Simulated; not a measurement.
## Hf: the effect of functional

Hf:

```
Hf
1.0
     0.00000    2.17468    2.17468
     2.17468    0.00000    2.17468
     2.17468    2.17468    0.00000
Hf
1
Direct
  0.00000 0.00000 0.00000
```

This isn't the form of Hf at room conditions, which is hcp.

The cell isn't the ideal one: volume scaled by 0.94.

Alike in all runs:

```yaml
Program: an electronic-structure code
Task: single point
Potentials_or_basis: all-electron LAPW, scalar-relativistic
Cutoff: 223 eV (chosen from the basis error)
Basis_error_allowed: 0.001 eV/atom
k_mesh: 10 × 10 × 10
Occupations: fermi-dirac, width 0.05 eV
Spin: no spin polarisation
```

```csv
functional,pressure (GPa)
LDA,?
PBEsol,5.7
r2SCAN,10.0
```

Problem. What does the run with functional LDA give?

Solution. Pressure 1.2 GPa.

Time and hardware: 3 timed runs behind this needed 4.3 to 9.4 s of wall time each, on one thread of AMD EPYC 7R13 (Zen 3). The hosts were shared with other jobs. The program was a development build.
